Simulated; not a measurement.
# TaSe2 (R3m): further runs

Runs on TaSe2. Level: PBEsol. Tasks: single point, equation of state.

Everything below comes from runs of the program. Logs are shortened: lines on timing, memory, paths and dates and some standing lists are left out, and cuts for length are marked.

**1. The crystal as given**

Symmetry: R3m, No. 160, trigonal system. The conventional cell has a = 3.472 Å, b = 3.472 Å, c = 20.218 Å, α = 90.00°, β = 90.00°, γ = 120.00°. Ta (site symmetry 3m) is surrounded by 6 Se at 2.60 to 2.61 Å. Se (site symmetry 3m) is surrounded by 3 Ta at 2.61 Å. Se (site symmetry 3m) is surrounded by 3 Ta at 2.60 Å.

Measurements of this composition are mostly on another form, of space group No. 194.

**2. Single point, PBEsol, 22.04 Å³/atom (volume scaled by 0.94)**

input.yaml reads:

```yaml
crystal:
  lattice:
    - [1.7004675056, 0.9817653721, 6.6016931884]
    - [-1.7004675056, 0.9817653721, 6.6016931884]
    - [0.0, -1.9635307442, 6.6016931884]
  atoms:
    - { symbol: Ta, position: [0.99993793, 0.99993793, 0.99993793] }
    - { symbol: Se, position: [0.58417106, 0.58417106, 0.58417106] }
    - { symbol: Se, position: [0.74889101, 0.74889101, 0.74889101] }
kpoints:
  mp_grid: { grid: [9, 9, 9] }
scf:
  occupations: { method: fermi_dirac, width: 0.05 }
hamiltonian:
  xc: pbesol
  pseudopotentials: { kind: all_electron, lapw: { basis_error: 0.002 } }
output:
  forces: true
  stress: true
  eigenvalues: true
```

Potentials or basis: all-electron LAPW, scalar-relativistic.

The run is started by

```bash
$ dft run input.yaml --threads 2 --pin off --max-ram 6144MiB --backend cpu --events-out ev --progress --plain --runs-dir out
```

The log of the run:

```text
Warning: RAYON_NUM_THREADS=2 ignored (pool sized by the plan → 2); use --threads N
LAPW: plane waves up to 8.644 Å⁻¹, error target 2.0e-3 eV per atom; small_component_spin mean_spin; Se in spheres of 1.207 Å, 24 of its electrons in bands, Dirac shells []; Ta in spheres of 1.344 Å, 43 of its electrons in bands, Dirac shells [] (how accurate: hamiltonian.pseudopotentials.lapw.basis_error, Limitations)
Engine: dft, aarch64-unknown-linux-gnu
Pseudopotentials: kind: all_electron
Pseudopotential: Ta, LAPW, valence charge 43, lapw/all_electron/scalar/gaussian/Ta, Koelling and Harmon's equation, gaussian nucleus
Pseudopotential: Se, LAPW, valence charge 24, lapw/all_electron/scalar/gaussian/Se, Koelling and Harmon's equation, gaussian nucleus
Functional definition: PBEsol
  exchange = pbesol_x
  correlation = pbesol_c
Crystal: 3 atoms, lattice volume = 66.128 Å³
Basis set: ecut = 284.65850017609733 eV, 739 PW (Γ), FFT grids on a1−a3, a2−a3, a3, exchange–correlation at level 2
Bands: 55, of which v1, the nominal top of the filled ones, is band 46 counted from 1 (45 counted from 0)
Symmetry: 6 space group operations
Space group: R3m (ITA 160), of the structure as read, at distance tolerance 4.0e-5 Å
k-points: 85 of 729 (time reversal used)
Non-local potential: Ta, projectors of the file, none
Non-local potential: Se, projectors of the file, none
Initial density: superposition of atomic densities (chi_scale 0.1, normalization cell, long waves kept (reshape's long-wave potential 0.43 eV rms))
Initial wavefunctions: plane waves of lowest kinetic energy (no species holds an atomic orbital)
Functional: x = pbesol(κ = 0.804, μ = 0.12345679012345678), c = pbesol(β = 0.046)
iter 1 solved again at ethr=9.13e-4 eV; its pass at ethr=1.00e-1 eV (dr2=8.31e-1 eV) is discarded
SCF iter   1: F=—  HF=-556607.802405 eV  |F-HF|=—  |Δ(HF+E_count)|=         —  Δρ=2.97e-2  dr2=8.31e-1  ethr=9.13e-4  ⟨swp⟩=2.0  Hψ=28648  notcnv=0
preconditioner: auto → LDOS  [metal: Δε(μ)=0.013 eV  Ē_g=17.688 eV  σ=0.050 eV  W_gap=0.06  n_scr=30 (ndim 8)  ℏωp=25.4 eV  f_vac=0.188  D(μ)=2.40/eV (n_scr^D=22)  β→1.0]
SCF iter   2: F=—  HF=-556607.584392 eV  |F-HF|=—  |Δ(HF+E_count)|=   2.18e-1  Δρ=1.31e-2  dr2=2.74e-1  ethr=9.13e-4  ⟨swp⟩=3.0  Hψ=15318  notcnv=0
iter 3 solved again at ethr=2.90e-5 eV; its pass at ethr=3.01e-4 eV (dr2=2.64e-2 eV) is discarded
SCF iter   3: F=—  HF=-556607.517865 eV  |F-HF|=—  |Δ(HF+E_count)|=   6.65e-2  Δρ=5.10e-3  dr2=2.64e-2  ethr=2.90e-5  ⟨swp⟩=2.0  Hψ=24069  notcnv=0
SCF iter   4: F=—  HF=-556607.475928 eV  |F-HF|=—  |Δ(HF+E_count)|=   4.19e-2  Δρ=2.65e-3  dr2=5.66e-3  ethr=2.90e-5  ⟨swp⟩=2.0  Hψ=13757  notcnv=0
SCF iter   5: F=—  HF=-556607.472446 eV  |F-HF|=—  |Δ(HF+E_count)|=         —  Δρ=9.09e-4  dr2=7.68e-4  ethr=6.22e-6  ⟨swp⟩=2.0  Hψ=13757  notcnv=0
the basis was enlarged: its passes take 97.3 KiB over the memory plan, 2 of 2 planned eigensolver slots
SCF iter   6: F=—  HF=-556607.472339 eV  |F-HF|=—  |Δ(HF+E_count)|=   1.07e-4  Δρ=2.64e-4  dr2=7.18e-5  ethr=8.43e-7  ⟨swp⟩=2.0  Hψ=13757  notcnv=0
SCF iter   7: F=—  HF=-556607.472328 eV  |F-HF|=—  |Δ(HF+E_count)|=   1.11e-5  Δρ=6.54e-5  dr2=3.20e-6  ethr=7.89e-8  ⟨swp⟩=2.0  Hψ=13757  notcnv=0
SCF iter   8: F=—  HF=-556607.472328 eV  |F-HF|=—  |Δ(HF+E_count)|=   3.87e-7  Δρ=1.59e-5  dr2=1.77e-7  ethr=3.52e-9  ⟨swp⟩=2.0  Hψ=13757  notcnv=0
SCF iter   9: F=-556607.472327 eV  HF=-556607.472328 eV  |F-HF|=8.96e-9  |Δ(HF+E_count)|=   1.47e-7  Δρ=7.25e-6  dr2=1.81e-8  ethr=1.94e-10  ⟨swp⟩=2.0  Hψ=13757  notcnv=0
SCF 1 converged in 9 iterations: F = -556607.472327 eV  dr2 = 1.81e-8
SCF converged after 9 iterations
Free energy (F): -556607.472327 eV
Harris-Foulkes:  -556607.472328 eV  (|F-HF|=8.96e-9)
Internal energy: -556607.451931 eV  (E = F + TS)
E sigma→0 (E₀):  -556607.462129 eV
Entropy (-TS):   -0.020397 eV (-6.799 meV/atom)
Fermi energy:    12.978623 eV
--- Per-component energies (eV) ---
  E_band       = -7589.230011
  E_kinetic    = 609040.222988
  E_xc         = -13198.622424
  E_electrostatic = -1152449.052495  (all electrons and nuclei)
  E_smearing   = -0.020397  (= −TS)
  E_closure    = 0.000000  (closes the sum)
  E_atoms      = -556586.843307  (free atoms, spherical and without spin; not in F)
  Σ components = -556607.472327   (vs F -556607.472327, Δ=0.00e0)
  Basis errors (estimates in eV, not in F): energy 8.3e-4 per atom: plane waves 7.5e-4 (4.4e-4 summed), levels above the bands 4.1e-92, relativity 6.8e-8, radial functions 8.0e-5, core shells 9.5e-8; eigenvalues (radial functions only) 1.8e-6; not estimated: angular momenta, meshes, grids; target (lapw.basis_error) 2.0e-3; muffin-tin radii Se 1.207 Å, Ta 1.344 Å
--- Forces (eV/Å), atoms counted from 1 ---
  atom   1  Ta     0.00000000    -0.00000000    -0.00492408
  atom   2  Se    -0.00000000    -0.00000000    -0.75654499
  atom   3  Se     0.00000000     0.00000000     0.76146633
  max |Σ_I F_I| component: 2.73e-6 eV/Å
--- Stress (GPa, compression-positive) ---
        3.195116       0.000000       0.000000
        0.000000       3.195116      -0.000000
        0.000000      -0.000000       5.199626
  P = ⅓ Tr σ = 3.8633 GPa (38.633 kbar)
--- Band table (eV; the first three rows and the last of 85) ---
  k-point 0: bands = ["-381.8214", "-381.8214", "-381.8035", "-203.6031", "-203.6031", "-203.5919", "-203.5808", "-203.5808", "-194.0592", "-194.0557", "-133.7355", "-133.7355", "-133.7317", "-133.7317", "-133.7042", "-133.7013", "-54.8291", "-34.1827", "-34.1827", "-34.1786", "-34.1786", "-34.1610", "-34.1610", "-34.1574", "-34.1574", "-34.1511", "-34.1467", "-21.3936", "-21.2827", "-21.2827", "-6.6919", "-6.6660", "-6.6605", "-6.6573", "-6.6573", "-6.6491", "-6.6491", "-1.4219", "0.1783", "6.8764", "10.9278", "10.9278", "12.0754", "12.0754", "12.6058", "13.3523", "16.3475", "16.3475", "16.6627", "16.6627", "17.3911", "20.6557", "21.2999", "23.6404", "23.6404"]
  k-point 1: bands = ["-381.8214", "-381.8214", "-381.8035", "-203.6031", "-203.6031", "-203.5919", "-203.5808", "-203.5808", "-194.0592", "-194.0557", "-133.7355", "-133.7355", "-133.7317", "-133.7317", "-133.7042", "-133.7013", "-54.8278", "-34.1826", "-34.1823", "-34.1786", "-34.1782", "-34.1611", "-34.1610", "-34.1575", "-34.1574", "-34.1509", "-34.1465", "-21.3871", "-21.3129", "-21.2895", "-6.6900", "-6.6678", "-6.6604", "-6.6570", "-6.6565", "-6.6501", "-6.6493", "-1.2517", "0.2357", "7.1022", "10.3636", "11.0834", "11.3968", "11.7760", "12.7098", "13.3584", "15.9838", "16.2749", "16.4871", "16.7053", "18.3728", "21.5029", "21.6782", "23.0165", "24.1767"]
  k-point 2: bands = ["-381.8214", "-381.8214", "-381.8035", "-203.6031", "-203.6031", "-203.5919", "-203.5808", "-203.5808", "-194.0592", "-194.0557", "-133.7355", "-133.7355", "-133.7317", "-133.7317", "-133.7042", "-133.7013", "-54.8248", "-34.1826", "-34.1815", "-34.1785", "-34.1774", "-34.1613", "-34.1611", "-34.1578", "-34.1575", "-34.1505", "-34.1461", "-21.3886", "-21.3707", "-21.3067", "-6.6852", "-6.6724", "-6.6611", "-6.6552", "-6.6545", "-6.6526", "-6.6498", "-0.7873", "0.3918", "7.6793", "9.2433", "10.3121", "11.1754", "11.4788", "12.3625", "13.0079", "15.5162", "16.2169", "16.6802", "17.3563", "19.5818", "21.5492", "22.1180", "22.6995", "23.8644"]
  k-point 84: bands = ["-381.8214", "-381.8214", "-381.8035", "-203.6031", "-203.6031", "-203.5919", "-203.5808", "-203.5808", "-194.0592", "-194.0557", "-133.7355", "-133.7355", "-133.7317", "-133.7317", "-133.7042", "-133.7013", "-54.8278", "-34.1827", "-34.1823", "-34.1786", "-34.1782", "-34.1611", "-34.1610", "-34.1575", "-34.1574", "-34.1508", "-34.1466", "-21.3872", "-21.3129", "-21.2895", "-6.6899", "-6.6678", "-6.6604", "-6.6570", "-6.6565", "-6.6501", "-6.6493", "-1.0943", "-0.0316", "7.9672", "10.2842", "10.3402", "11.0597", "11.8153", "11.9796", "13.9320", "16.1611", "16.3623", "16.4699", "16.7980", "18.7982", "21.7664", "22.4110", "22.8495", "23.9784"]
```

It took 81 s on 2 threads of Arm Neoverse V2, shared host; peak memory 0.66 GiB.

What came out:

```
Free energy            : -556607.4723 eV
Pressure               : 3.9 GPa
Largest force          : 0.761 eV/Å
Band gap on the k mesh : none (metal or under the smearing width)
```

**3. Single point, PBEsol, 22.51 Å³/atom (volume scaled by 0.96)**

input.yaml, as its differences from that of step 2:

```diff
@@ -2,5 +2,5 @@
   lattice:
-    - [1.7004675056, 0.9817653721, 6.6016931884]
-    - [-1.7004675056, 0.9817653721, 6.6016931884]
-    - [0.0, -1.9635307442, 6.6016931884]
+    - [1.7124430234, 0.9886794405, 6.6481855173]
+    - [-1.7124430234, 0.9886794405, 6.6481855173]
+    - [0.0, -1.9773588811, 6.6481855173]
   atoms:
```

Potentials or basis: all-electron LAPW, scalar-relativistic.

The run is started by

```bash
$ dft run input.yaml --threads 2 --pin off --max-ram 6144MiB --backend cpu --events-out ev --progress --plain --runs-dir out
```

Run time: 81 s. Hardware: 2 threads of Arm Neoverse V2, shared host; peak memory 0.66 GiB.

It converged, with:

```
Free energy            : -556607.4948 eV
Pressure               : 1.3 GPa
Largest force          : 0.428 eV/Å
Band gap on the k mesh : none (metal or under the smearing width)
```

**4. Single point, PBEsol, 22.98 Å³/atom (volume scaled by 0.98)**

input.yaml, as its differences from that of step 3:

```diff
@@ -2,5 +2,5 @@
   lattice:
-    - [1.7124430234, 0.9886794405, 6.6481855173]
-    - [-1.7124430234, 0.9886794405, 6.6481855173]
-    - [0.0, -1.9773588811, 6.6481855173]
+    - [1.7242533485, 0.9954981349, 6.6940365214]
+    - [-1.7242533485, 0.9954981349, 6.6940365214]
+    - [0.0, -1.9909962698, 6.6940365214]
   atoms:
```

The run is started by

```bash
$ dft run input.yaml --threads 2 --pin off --max-ram 6144MiB --backend cpu --events-out ev --progress --plain --runs-dir out
```

It took 81 s on 2 threads of Arm Neoverse V2, shared host; peak memory 0.66 GiB.

Results (log left out):

```
Free energy            : -556607.4961 eV
Pressure               : -1.0 GPa
Largest force          : 0.120 eV/Å
Band gap on the k mesh : none (metal or under the smearing width)
```

**5. Single point, PBEsol, 23.45 Å³/atom**

input.yaml, as its differences from that of step 4:

```diff
@@ -2,5 +2,5 @@
   lattice:
-    - [1.7242533485, 0.9954981349, 6.6940365214]
-    - [-1.7242533485, 0.9954981349, 6.6940365214]
-    - [0.0, -1.9909962698, 6.6940365214]
+    - [1.7359040624, 1.0022246777, 6.73926787]
+    - [-1.7359040624, 1.0022246777, 6.73926787]
+    - [0.0, -2.0044493554, 6.73926787]
   atoms:
```

The run is started by

```bash
$ dft run input.yaml --threads 2 --pin off --max-ram 6144MiB --backend cpu --events-out ev --progress --plain --runs-dir out
```

Wall time 77 s (2 threads of Arm Neoverse V2, shared host); peak memory 0.64 GiB.

Results (log left out):

- Free energy: -556607.4785 eV
- Pressure: -3.0 GPa
- Largest force: 0.174 eV/Å
- Band gap on the k mesh: none (metal or under the smearing width)

**6. Single point, PBEsol, 23.92 Å³/atom (volume scaled by 1.02)**

input.yaml, as its differences from that of step 5:

```diff
@@ -2,5 +2,5 @@
   lattice:
-    - [1.7359040624, 1.0022246777, 6.73926787]
-    - [-1.7359040624, 1.0022246777, 6.73926787]
-    - [0.0, -2.0044493554, 6.73926787]
+    - [1.7474004508, 1.0088621207, 6.7839000838]
+    - [-1.7474004508, 1.0088621207, 6.7839000838]
+    - [0.0, -2.0177242413, 6.7839000838]
   atoms:
```

Potentials or basis: all-electron LAPW, scalar-relativistic.

The run is started by

```bash
$ dft run input.yaml --threads 2 --pin off --max-ram 6144MiB --backend cpu --events-out ev --progress --plain --runs-dir out
```

Run time: 74 s. Hardware: 2 threads of Arm Neoverse V2, shared host; peak memory 0.64 GiB.

The run converged. Its results:

```yaml
Free_energy: -556607.4438 eV
Pressure: -4.8 GPa
Largest_force: 0.440 eV/Å
Band_gap_on_the_k_mesh: none (metal or under the smearing width)
```

**7. Single point, PBEsol, 24.39 Å³/atom (volume scaled by 1.04)**

input.yaml, as its differences from that of step 6:

```diff
@@ -2,5 +2,5 @@
   lattice:
-    - [1.7474004508, 1.0088621207, 6.7839000838]
-    - [-1.7474004508, 1.0088621207, 6.7839000838]
-    - [0.0, -2.0177242413, 6.7839000838]
+    - [1.758747525, 1.015413357, 6.8279526174]
+    - [-1.758747525, 1.015413357, 6.8279526174]
+    - [0.0, -2.0308267139, 6.8279526174]
   atoms:
```

The run is started by

```bash
$ dft run input.yaml --threads 2 --pin off --max-ram 6144MiB --backend cpu --events-out ev --progress --plain --runs-dir out
```

Wall time 68 s (2 threads of Arm Neoverse V2, shared host); peak memory 0.61 GiB.

The run converged. Its results:

```yaml
Free_energy: -556607.3938 eV
Pressure: -6.5 GPa
Largest_force: 0.686 eV/Å
Band_gap_on_the_k_mesh: none (metal or under the smearing width)
```

**8. Single point, PBEsol, 24.86 Å³/atom (volume scaled by 1.06)**

input.yaml, as its differences from that of step 7:

```diff
@@ -2,5 +2,5 @@
   lattice:
-    - [1.758747525, 1.015413357, 6.8279526174]
-    - [-1.758747525, 1.015413357, 6.8279526174]
-    - [0.0, -2.0308267139, 6.8279526174]
+    - [1.7699500405, 1.0218811323, 6.871443934]
+    - [-1.7699500405, 1.0218811323, 6.871443934]
+    - [0.0, -2.0437622647, 6.871443934]
   atoms:
```

The run is started by

```bash
$ dft run input.yaml --threads 2 --pin off --max-ram 6144MiB --backend cpu --events-out ev --progress --plain --runs-dir out
```

It took 61 s on 2 threads of Arm Neoverse V2, shared host; peak memory 0.61 GiB.

Results (log left out):

- Free energy: -556607.3301 eV
- Pressure: -8.0 GPa
- Largest force: 0.914 eV/Å
- Band gap on the k mesh: none (metal or under the smearing width)

**9. Equation of state, PBEsol**

Potentials or basis: all-electron LAPW, scalar-relativistic.

No new run: the results of the series are fitted here.

Results:

* Equilibrium volume: 22.78 Å³/atom
* Bulk modulus at fixed shape and positions: 110 GPa
* Pressure derivative of the bulk modulus: 4.2

Energy against volume, from the lowest point:
| volume (Å³/atom) | energy (meV/atom) |
| --- | --- |
| 22.043 | 7.94 |
| 22.512 | 0.44 |
| 22.981 | 0.00 |
| 23.449 | 5.87 |
| 23.918 | 17.44 |
| 24.387 | 34.12 |
| 24.856 | 55.36 |

Caveat: the cell was scaled at fixed shape and fractional positions, which overstates the stiffness of a crystal with free parameters, most of all of layers and chains.
